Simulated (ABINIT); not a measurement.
# BeSe (F-43m) in ABINIT: convergence with cutoff

Aim: find how far cutoff must go before the results for BeSe settle, at PBE. This setting moves, with any that are tied to it; all else stays.

All numbers are computed with ABINIT 10.8.3 (patched build); they aren't measurements. Logs are shortened: lines on timing, memory, paths and dates and some standing lists are left out, and cuts for length are marked. The log counts tension as positive stress, the text compression.

## 1. The crystal as given

The structure is cubic, space group F-43m (No. 216). The conventional cell has a = 5.070 Å, b = 5.070 Å, c = 5.070 Å, α = 90.00°, β = 90.00°, γ = 90.00°. Around Se (site symmetry -43m) lie 4 Be at 2.20 Å. Be (site symmetry -43m) is surrounded by 4 Se at 2.20 Å.

## 2. With cutoff 17.5 Ha

File run.abi:

```
# Pseudopotentials
pp_dirpath "./"
pseudos "Se.upf, Be.upf"

# Structure
acell 6.7747274576 6.7747274576 6.7747274576
rprim
     0.0000000000     0.7071067812     0.7071067812
     0.7071067812     0.0000000000     0.7071067812
     0.7071067812     0.7071067812     0.0000000000
ntypat 2
znucl 34 4
natom 2
typat 1 2
xcart
     7.1856835889     7.1856835889     7.1856835889
     0.0000000000     0.0000000000     0.0000000000

# Plane-wave basis
ecut 476.199259 eV

# k points
kptopt 1
ngkpt 9 9 9
nshiftk 1
shiftk 0.0 0.0 0.0

# Exchange and correlation
ixc 11

# Bands and occupations
nband 14
occopt 3
tsmear 0.00183747

# SCF cycle
nstep 100
tolvrs 1.0e-10

# Output
iomode 3
prtwf 0
prtden 0
prteig 0
prtebands 0
enunit 1
```

Potentials or basis: PseudoDojo NC SR PBE v0.4.1 standard.

The run is started by

```sh
$ abinit run.abi > log 2>&1
```

run.abo:

```text
.Version 10.8.3 of ABINIT
 Symmetries : space group F-4 3 m (#216); Bravais cF (face-center cubic)
================================================================================
 Values of the parameters that define the memory need of the present run
     intxc =       0    ionmov =       0      iscf =       7    lmnmax =       6
     lnmax =       6     mgfft =      27  mpssoang =       3    mqgrid =    3001
     natom =       2  nloc_mem =       1    nspden =       1   nspinor =       1
    nsppol =       1      nsym =      24    n1xccc =    2501    ntypat =       2
    occopt =       3   xclevel =       2
       mpw =         779          nfft =       19683          nkpt =          35
================================================================================
================================================================================

--------------------------------------------------------------------------------
------------- Echo of variables that govern the present computation ------------
--------------------------------------------------------------------------------
 -outvars: echo values of preprocessed input variables --------
            acell      6.7747274576E+00  6.7747274576E+00  6.7747274576E+00 Bohr
              amu      7.89600000E+01  9.01218200E+00
             ecut      1.75000000E+01 Hartree
           enunit           1
              ixc          11
         kptrlatt        9    0    0      0    9    0      0    0    9
          kptrlen      6.09725471E+01
            natom           2
            nband          14
            ngfft          27      27      27
             nkpt          35
            nstep         100
             nsym          24
           ntypat           2
           occopt           3
           prtden           0
        prtebands           0
           prteig           0
            prtwf           0
            rprim      0.0000000000E+00  7.0710678120E-01  7.0710678120E-01
                       7.0710678120E-01  0.0000000000E+00  7.0710678120E-01
                       7.0710678120E-01  7.0710678120E-01  0.0000000000E+00
          spgroup         216
           tolvrs      1.00000000E-10
           tsmear      1.83747000E-03 Hartree
            typat      1  2
           xangst      3.8024999974E+00  3.8024999974E+00  3.8024999974E+00
                      -9.3238133403E-11 -9.3238344484E-11 -9.3238133403E-11
            xcart      7.1856835889E+00  7.1856835889E+00  7.1856835889E+00
                      -1.7619453662E-10 -1.7619493551E-10 -1.7619453662E-10
             xred      7.4999999998E-01  7.4999999998E-01  7.4999999998E-01
                      -1.8390206025E-11 -1.8390122758E-11 -1.8390206025E-11
            znucl       34.00000    4.00000

================================================================================

 chkinp: Checking input parameters for consistency.

================================================================================
== DATASET  1 ==================================================================

--- !DatasetInfo
iteration_state: {dtset: 1, }
dimensions: {natom: 2, nkpt: 35, mband: 14, nsppol: 1, nspinor: 1, nspden: 1, mpw: 779, }
cutoff_energies: {ecut:  17.5, pawecutdg:  -1.0, }
electrons: {nelect:   2.00000000E+01, charge:   0.00000000E+00, occopt:   3.00000000E+00, tsmear:   1.83747000E-03, }
meta: {optdriver: 0, ionmov: 0, optcell: 0, iscf: 7, paral_kgb: 0, }
...

 Exchange-correlation functional for the present dataset will be:
  GGA: Perdew-Burke-Ernzerhof functional - ixc=11
  J.P.Perdew, K.Burke, M.Ernzerhof, PRL 77, 3865 (1996)

 Real(R)+Recip(G) space primitive vectors, cartesian coordinates (Bohr,Bohr^-1):
 R(1)=  0.0000000  4.7904557  4.7904557  G(1)= -0.1043742  0.1043742  0.1043742
 R(2)=  4.7904557  0.0000000  4.7904557  G(2)=  0.1043742 -0.1043742  0.1043742
 R(3)=  4.7904557  4.7904557  0.0000000  G(3)=  0.1043742  0.1043742 -0.1043742
 Unit cell volume ucvol=  2.1986722E+02 bohr^3
 Angles (23,13,12)=  6.00000000E+01  6.00000000E+01  6.00000000E+01 degrees

 getcut: wavevector=  0.0000  0.0000  0.0000  ngfft=  27  27  27
         ecut(hartree)=     17.500   => boxcut(ratio)=   2.04098

--- Pseudopotential description ------------------------------------------------
- pspini: atom type   1  psp file is ./Se.upf
12 -101130 2 -1 1214                          pspcod,pspxc,lmax,lloc,mmax
     nproj     2     2     2

- pspini: atom type   2  psp file is ./Be.upf
12 -101130 1 -1 1358                          pspcod,pspxc,lmax,lloc,mmax
     nproj     2     2     0

   6.52621923E+02                                ecore*ucvol(ha*bohr**3)
--------------------------------------------------------------------------------

================================================================================

--- !BeginCycle
iteration_state: {dtset: 1, }
solver: {iscf: 7, nstep: 100, nline: 4, wfoptalg: 0, }
tolerances: {tolvrs: 1.00E-10, }
...

     iter   Etot(hartree)      deltaE(h)  residm     vres2
 ETOT  1  -130.52811941575    -1.305E+02 1.405E+00 5.879E+02
 ETOT  2  -130.75407940026    -2.260E-01 1.225E-02 1.294E+01
 ETOT  3  -130.75891729290    -4.838E-03 1.008E-03 1.087E+00
 ETOT  4  -130.75932897952    -4.117E-04 8.443E-05 2.389E-03
 ETOT  5  -130.75932944229    -4.628E-07 4.819E-06 2.165E-04
 ETOT  6  -130.75932947676    -3.448E-08 3.605E-07 4.567E-06
 ETOT  7  -130.75932947723    -4.671E-10 8.893E-08 7.623E-08
 ETOT  8  -130.75932947723    -3.894E-12 6.696E-09 1.469E-09
 ETOT  9  -130.75932947723     4.547E-13 1.771E-09 1.139E-10
 ETOT 10  -130.75932947723    -1.279E-12 1.357E-10 8.662E-13

 At SCF step   10       vres2   =  8.66E-13 < tolvrs=  1.00E-10 =>converged.

 Cartesian components of stress tensor (hartree/bohr^3)
  sigma(1 1)=  5.73931503E-02  sigma(3 2)=  0.00000000E+00
  sigma(2 2)=  5.73931503E-02  sigma(3 1)=  0.00000000E+00
  sigma(3 3)=  5.73931503E-02  sigma(2 1)=  0.00000000E+00

--- !ResultsGS
iteration_state: {dtset: 1, }
comment   : Summary of ground state results
lattice_vectors:
- [  0.0000000,   4.7904557,   4.7904557, ]
- [  4.7904557,   0.0000000,   4.7904557, ]
- [  4.7904557,   4.7904557,   0.0000000, ]
lattice_lengths: [   6.77473,    6.77473,    6.77473, ]
lattice_angles: [ 60.000,  60.000,  60.000, ] # degrees, (23, 13, 12)
lattice_volume:   2.1986722E+02
convergence: {deltae: -1.279E-12, res2:  8.662E-13, residm:  1.357E-10, diffor: null, }
etotal    :  -1.30759329E+02
entropy   :   0.00000000E+00
fermie    :   2.10194654E-01
cartesian_stress_tensor: # hartree/bohr^3
- [  5.73931503E-02,   0.00000000E+00,   0.00000000E+00, ]
- [  0.00000000E+00,   5.73931503E-02,   0.00000000E+00, ]
- [  0.00000000E+00,   0.00000000E+00,   5.73931503E-02, ]
pressure_GPa:  -1.6886E+03
xred      :
- [  7.5000E-01,   7.5000E-01,   7.5000E-01, Se]
- [ -1.8390E-11,  -1.8390E-11,  -1.8390E-11, Be]
cartesian_forces: # hartree/bohr
- [ -0.00000000E+00,  -0.00000000E+00,  -0.00000000E+00, ]
- [ -0.00000000E+00,  -0.00000000E+00,  -0.00000000E+00, ]
force_length_stats: {min:   0.00000000E+00, max:   0.00000000E+00, mean:   0.00000000E+00, }
...

 Integrated electronic density in atomic spheres:
 ------------------------------------------------
 Atom  Sphere_radius  Integrated_density
    1        2.00000         13.51959138
    2        2.00000          3.07914081
================================================================================

 ----iterations are completed or convergence reached----

 Mean square residual over all n,k,spin=   33.583E-14; max=  13.575E-11
 reduced coordinates (array xred) for    2 atoms
       0.749999999982      0.749999999982      0.749999999982
      -0.000000000018     -0.000000000018     -0.000000000018
 rms dE/dt=  0.0000E+00; max dE/dt=  0.0000E+00; dE/dt below (all hartree)
    1       0.000000000000      0.000000000000      0.000000000000
    2       0.000000000000      0.000000000000      0.000000000000

 cartesian coordinates (angstrom) at end:
    1      3.80249999742590     3.80249999742590     3.80249999742590
    2     -0.00000000009324    -0.00000000009324    -0.00000000009324

 cartesian forces (hartree/bohr) at end:
    1     -0.00000000000000    -0.00000000000000    -0.00000000000000
    2     -0.00000000000000    -0.00000000000000    -0.00000000000000
 frms,max,avg= 0.0000000E+00 0.0000000E+00   0.000E+00  0.000E+00  0.000E+00 h/b

 cartesian forces (eV/Angstrom) at end:
    1     -0.00000000000000    -0.00000000000000    -0.00000000000000
    2     -0.00000000000000    -0.00000000000000    -0.00000000000000
 frms,max,avg= 0.0000000E+00 0.0000000E+00   0.000E+00  0.000E+00  0.000E+00 e/A
 length scales=  6.774727457600  6.774727457600  6.774727457600 bohr
              =  3.585031378209  3.585031378209  3.585031378209 angstroms
 Fermi (or HOMO) energy (eV) =   5.71969   Average Vxc (eV)= -10.26666
 Eigenvalues (   eV  ) for nkpt=  35  k points:
 kpt#   1, nband= 14, wtk=  0.00137, kpt=  0.0000  0.0000  0.0000 (reduced coord)
 -94.48596  -40.61323  -40.61323  -40.61323  -40.18744  -40.18744  -10.44493    3.88496
   3.88496    3.88496    8.37771    9.75044    9.75044    9.75044
 prteigrs : prtvol=0 or 1, do not print more k-points.

--- !EnergyTerms
iteration_state     : {dtset: 1, }
comment             : Components of total free energy in Hartree
kinetic             :  7.56380061497755E+01
hartree             :  3.43043611394788E+01
xc                  : -2.54550654778572E+01
Ewald energy        : -7.04385117778368E+01
psp_core            :  2.96825474750082E+00
local_psp           : -9.77478932200332E+01
non_local_psp       : -5.00284810382619E+01
internal            : -1.30759329477234E+02
'-kT*entropy'       :  3.88368995118906E-16
total_energy        : -1.30759329477234E+02
total_energy_eV     : -3.55814261967050E+03
band_energy         : -2.26205267927139E+01
...

 Cartesian components of stress tensor (hartree/bohr^3)
  sigma(1 1)=  5.73931503E-02  sigma(3 2)=  0.00000000E+00
  sigma(2 2)=  5.73931503E-02  sigma(3 1)=  0.00000000E+00
  sigma(3 3)=  5.73931503E-02  sigma(2 1)=  0.00000000E+00

-Cartesian components of stress tensor (GPa)         [Pressure= -1.6886E+03 GPa]
- sigma(1 1)=  1.68856478E+03  sigma(3 2)=  0.00000000E+00
- sigma(2 2)=  1.68856478E+03  sigma(3 1)=  0.00000000E+00
- sigma(3 3)=  1.68856478E+03  sigma(2 1)=  0.00000000E+00

== END DATASET(S) ==============================================================
================================================================================

 -outvars: echo values of variables after computation  --------
            acell      6.7747274576E+00  6.7747274576E+00  6.7747274576E+00 Bohr
           etotal     -1.3075932948E+02
            fcart     -0.0000000000E+00 -0.0000000000E+00 -0.0000000000E+00
                      -0.0000000000E+00 -0.0000000000E+00 -0.0000000000E+00
            rprim      0.0000000000E+00  7.0710678120E-01  7.0710678120E-01
                       7.0710678120E-01  0.0000000000E+00  7.0710678120E-01
                       7.0710678120E-01  7.0710678120E-01  0.0000000000E+00
           strten      5.7393150316E-02  5.7393150316E-02  5.7393150316E-02
                       0.0000000000E+00  0.0000000000E+00  0.0000000000E+00
           xangst      3.8024999974E+00  3.8024999974E+00  3.8024999974E+00
                      -9.3238133403E-11 -9.3238344484E-11 -9.3238133403E-11
             xred      7.4999999998E-01  7.4999999998E-01  7.4999999998E-01
                      -1.8390206025E-11 -1.8390122758E-11 -1.8390206025E-11
 Calculation completed.
```

It took 12 s on 1 thread of Arm Neoverse V1, shared host; peak memory 0.06 GiB.

The run converged, but runs of this kind are known to go wrong with this program or these potentials, so none of its numbers is taken as a property of the crystal.

Caveat: the pressure is absurd: the run is broken; the cutoff is too short for stress, so the log's stress isn't used; an odd mesh through Γ misses points on the zone boundary, where band edges often lie.

## 3. With cutoff 22 Ha

run.abi, as its differences from that of step 2:

```diff
@@ -19,3 +19,3 @@
 # Plane-wave basis
-ecut 476.199259 eV
+ecut 598.650497 eV
```

Potentials or basis: PseudoDojo NC SR PBE v0.4.1 standard.

The run is started by

```sh
$ abinit run.abi > log 2>&1
```

Wall time 16 s (1 thread of Arm Neoverse V1, shared host); peak memory 0.07 GiB.

The run converged, but runs of this kind are known to go wrong with this program or these potentials, so none of its numbers is taken as a property of the crystal.

Caveat: the pressure is absurd: the run is broken; the cutoff is too short for stress, so the log's stress isn't used; an odd mesh through Γ misses points on the zone boundary, where band edges often lie.

## 4. With cutoff 26.5 Ha

run.abi, as its differences from that of step 3:

```diff
@@ -19,3 +19,3 @@
 # Plane-wave basis
-ecut 598.650497 eV
+ecut 721.101736 eV
```

The run is started by

```sh
$ abinit run.abi > log 2>&1
```

Run time: 19 s. Hardware: 1 thread of Arm Neoverse V1, shared host; peak memory 0.07 GiB.

The run converged. Its results:

```
Free energy                                           : -3672.9791 eV
Band gap on the k mesh                                : 2.68 eV, indirect (least direct gap 4.71 eV)
Valence electrons inside the program's atomic spheres : Se 13.38; Be 3.15
```

## 5. With cutoff 31 Ha

run.abi, as its differences from that of step 4:

```diff
@@ -19,3 +19,3 @@
 # Plane-wave basis
-ecut 721.101736 eV
+ecut 843.552974 eV
```

The run is started by

```sh
$ abinit run.abi > log 2>&1
```

Run time: 27 s. Hardware: 1 thread of Arm Neoverse V1, shared host; peak memory 0.07 GiB.

It converged, with:

```yaml
Free_energy: -3679.3112 eV
Band_gap_on_the_k_mesh: 2.63 eV, indirect (least direct gap 4.71 eV)
Valence_electrons_inside_the_program's_atomic_spheres: Se 13.32; Be 3.13
```

## 6. With cutoff 37.5 Ha

run.abi, as its differences from that of step 5:

```diff
@@ -19,3 +19,3 @@
 # Plane-wave basis
-ecut 843.552974 eV
+ecut 1020.426984 eV
```

Potentials or basis: PseudoDojo NC SR PBE v0.4.1 standard.

The run is started by

```sh
$ abinit run.abi > log 2>&1
```

Wall time 39 s (1 thread of Arm Neoverse V1, shared host); peak memory 0.09 GiB.

Results (log left out):

```yaml
Free_energy: -3680.2790 eV
Band_gap_on_the_k_mesh: 2.62 eV, indirect (least direct gap 4.70 eV)
Valence_electrons_inside_the_program's_atomic_spheres: Se 13.38; Be 3.17
```

## 7. With cutoff 44 Ha

run.abi, as its differences from that of step 6:

```diff
@@ -19,3 +19,3 @@
 # Plane-wave basis
-ecut 1020.426984 eV
+ecut 1197.300995 eV
```

The run is started by

```sh
$ abinit run.abi > log 2>&1
```

Wall time 51 s (1 thread of Arm Neoverse V1, shared host); peak memory 0.1 GiB.

The run converged. Its results:

```yaml
Free_energy: -3680.3001 eV
Pressure: 5.5 GPa
Band_gap_on_the_k_mesh: 2.62 eV, indirect (least direct gap 4.70 eV)
Valence_electrons_inside_the_program's_atomic_spheres: Se 13.36; Be 3.15
```

## 8. With cutoff 50.5 Ha

run.abi, as its differences from that of step 7:

```diff
@@ -19,3 +19,3 @@
 # Plane-wave basis
-ecut 1197.300995 eV
+ecut 1374.175005 eV
```

The run is started by

```sh
$ abinit run.abi > log 2>&1
```

Run time: 62 s. Hardware: 1 thread of Arm Neoverse V1, shared host; peak memory 0.11 GiB.

It converged, with:

```
Free energy                                           : -3680.3005 eV
Pressure                                              : 5.5 GPa
Band gap on the k mesh                                : 2.62 eV, indirect (least direct gap 4.70 eV)
Valence electrons inside the program's atomic spheres : Se 13.36; Be 3.15
```

## 9. With cutoff 59.5 Ha

run.abi, as its differences from that of step 8:

```diff
@@ -19,3 +19,3 @@
 # Plane-wave basis
-ecut 1374.175005 eV
+ecut 1619.077482 eV
```

Potentials or basis: PseudoDojo NC SR PBE v0.4.1 standard.

The run is started by

```sh
$ abinit run.abi > log 2>&1
```

Run time: 67 s. Hardware: 1 thread of Arm Neoverse V1, shared host; peak memory 0.12 GiB.

Results (log left out):

```yaml
Free_energy: -3680.3010 eV
Pressure: 5.5 GPa
Band_gap_on_the_k_mesh: 2.62 eV, indirect (least direct gap 4.70 eV)
Valence_electrons_inside_the_program's_atomic_spheres: Se 13.34; Be 3.15
```

## 10. With cutoff 70.5 Ha

run.abi, as its differences from that of step 9:

```diff
@@ -19,3 +19,3 @@
 # Plane-wave basis
-ecut 1619.077482 eV
+ecut 1918.402730 eV
```

The run is started by

```sh
$ abinit run.abi > log 2>&1
```

Wall time 1.7 min (1 thread of Arm Neoverse V1, shared host); peak memory 0.15 GiB.

Results (log left out):

```yaml
Free_energy: -3680.3013 eV
Pressure: 5.5 GPa
Band_gap_on_the_k_mesh: 2.62 eV, indirect (least direct gap 4.70 eV)
Valence_electrons_inside_the_program's_atomic_spheres: Se 13.34; Be 3.16
```

## 11. The series at a glance

```tsv
cutoff	energy less the tightest run, at zero smearing (meV/atom)	gap on the mesh (eV)	SCF cycles	CPU time (s)	peak memory (GiB)
17.5 Ha	61079.35	3.197	10	12	0.06
22 Ha	17836.56	2.830	9	16	0.07
26.5 Ha	3661.12	2.683	9	19	0.07
31 Ha	495.04	2.631	9	27	0.07
37.5 Ha	11.17	2.620	10	39	0.09
44 Ha	0.59	2.620	9	51	0.1
50.5 Ha	0.41	2.620	10	62	0.11
59.5 Ha	0.15	2.620	9	67	0.12
70.5 Ha	0.00	2.620	9	100	0.15
```

Against the tightest run, the energy stays within 1 meV/atom from 44 Ha on; the gap on the mesh stays within 0.01 eV from 37.5 Ha on. The tightest run that finished is the yardstick and may itself not be fully converged.

Caveats: an odd mesh through Γ misses points on the zone boundary, where band edges often lie.
